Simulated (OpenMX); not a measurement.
**SnIr in OpenMX: the effect of dispersion**

Crystal: SnIr.

```
CELL_PARAMETERS angstrom
3.98000 0.00000 0.00000
-1.99000 3.44678 0.00000
0.00000 0.00000 5.55600
ATOMIC_POSITIONS crystal
Ir 0.00000 0.00000 0.50000
Ir 0.00000 0.00000 0.00000
Sn 0.66667 0.33333 0.75000
Sn 0.33333 0.66667 0.25000
```

Alike in all runs:

| Quantity | Value |
| --- | --- |
| Program | OpenMX 3.8.5 |
| Task | single point |
| Functional | PBE |
| Potentials or basis | OpenMX 2013 PBE set, Ir7.0-s3p2d2f1, Sn7.0-s3p2d2, grid cutoff 500 Ry |
| k mesh | 7 × 7 × 5 |
| Occupations | fermi-dirac, width 0.05 eV |
| Spin | no spin polarisation |

| dispersion | pressure (GPa) |
| --- | --- |
| none | ? |
| D3 | 4.2 |
| D3(BJ) | 4.3 |
| D4 | 3.9 |

Task: What does the run with dispersion none give?

Result: Pressure 9.1 GPa.

Caveats: the basis of atomic orbitals isn't converged, which shifts pressures, moduli and gaps; pairwise dispersion overbinds metals, which lowers pressure and volume (some runs).

Wall times with 4 atoms in the input: PBE+D3(BJ) single point, 4.1 min; PBE single point, 4.1 min; PBE+D3 single point, 4.1 min; PBE+D4 single point, 4.2 min. They ran on one thread of AMD EPYC 9R45 (Zen 5). The times give a sense of scale, and aren't a controlled comparison. The hosts were shared, so the times are rough.
